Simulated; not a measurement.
Clean, relaxed (110) surface of CaF2, space group Fm-3m (No. 225) (top face towards +c; atoms held fixed, by place in the list: 1, 2, 3, 4, 5, 6):

```xyz
12
Lattice="3.8331 0.0000 0.0000 0.0000 5.4208 0.0000 0.0000 0.0000 22.7496" Properties=species:S:1:pos:R:3 pbc="T T T"
Ca    1.9165    2.7104    8.5000
F     0.0000    4.0656    8.5000
F     0.0000    1.3552    8.5000
Ca    0.0000    0.0000   10.4165
F     1.9165    1.3552   10.4165
F     1.9165    4.0656   10.4165
Ca    1.9165    2.7104   12.4188
F     0.0000    4.0569   12.3258
F     0.0000    1.3638   12.3258
Ca    0.0000    0.0000   14.0949
F     1.9165    1.2875   14.2628
F     1.9165    4.1333   14.2628
```

These are results of an electronic-structure code, DFT PBEsol, scalar-relativistic, plane waves, PAW, not measurements. Plane waves to 420 eV, a k mesh through Γ of 7×5×1 on the computed 12-atom cell and Gaussian smearing (0.05 eV); no spin polarisation. A dipole correction removes the field between periodic images along c.

E_ads counts from the clean slab and the free adsorbate (spin-polarised where it has unpaired electrons); negative means bound. With the adsorbate the cell is lengthened along c to keep the vacuum.

(1) CO is put at the hollow (Ca-F-F) at (0.67, 0.00) site, one adsorbate per 20.8 Å². What structure does it relax to?

Each end is the local minimum or symmetric point that its start leads to. The slab is only 5.7 Å thick, so the energies aren't converged with thickness.

## Answers

(1) E_ads = -0.21 eV. Contacts: C–Ca 2.74 Å. Bonds within the adsorbate: C–O 1.13 Å.

```yaml
crystal:
  lattice:
    - [3.83306, 0.00000, 0.00000]
    - [0.00000, 5.42076, 0.00000]
    - [0.00000, 0.00000, 25.89959]
  atoms:
    - { symbol: Ca, position: [0.50000, 0.50000, 0.32819] }
    - { symbol: F, position: [0.00000, 0.75000, 0.32819] }
    - { symbol: F, position: [0.00000, 0.25000, 0.32819] }
    - { symbol: Ca, position: [0.00000, 0.00000, 0.40219] }
    - { symbol: F, position: [0.50000, 0.25000, 0.40219] }
    - { symbol: F, position: [0.50000, 0.75000, 0.40219] }
    - { symbol: Ca, position: [0.50033, 0.50000, 0.47937] }
    - { symbol: F, position: [0.00028, 0.74781, 0.47583] }
    - { symbol: F, position: [0.00028, 0.25219, 0.47583] }
    - { symbol: Ca, position: [0.00249, 0.00000, 0.54435] }
    - { symbol: F, position: [0.50001, 0.23879, 0.55111] }
    - { symbol: F, position: [0.50001, 0.76121, 0.55111] }
    - { symbol: C, position: [0.76965, 0.00000, 0.64430] }
    - { symbol: O, position: [0.59055, 0.00000, 0.67905] }
```

Wall times, where recorded: PBEsol cell relaxation (3 atoms), 13 s on one thread; PBEsol relaxation (4 runs, 2 to 14 atoms), 42 s to 6.3 min each on 1 to 2 threads. They ran on Intel Xeon 6975P-C (Granite Rapids) or Intel Xeon Platinum 8259CL (Skylake/Cascade Lake), where recorded. Launch command of the longest: `dft run input.yaml --threads 2 --pin off --max-ram 5120MiB --backend cpu --events-out ev --progress --plain --runs-dir out`. Each time covers all that its run computed. Some hosts were shared, and the program was a development build.
